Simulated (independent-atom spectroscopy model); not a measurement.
Microprobe k-ratios of LiHg₃

Material: LiHg₃, density 11.636 g/cm³ (from a DFT-relaxed cell). k-ratios are calculated against notional pure-element standards by Monte Carlo with 8000 tracks; absorption is included, secondary fluorescence is not, and H to Be give no line.

Beam 25 keV at normal incidence, take-off angle 52.5°.

```
 line  mass share (%)  k-ratio  k / mass fraction  escaping fraction  mean depth (nm)
Hg Mα            98.9    0.986               1.00               0.63              360
```

Run: 0.77 s of CPU time on 1 thread of Intel(R) Xeon(R) Processor @ 2.60GHz (shared host), peak memory 0.87 GiB. The time includes the standards where they had not yet been cached.
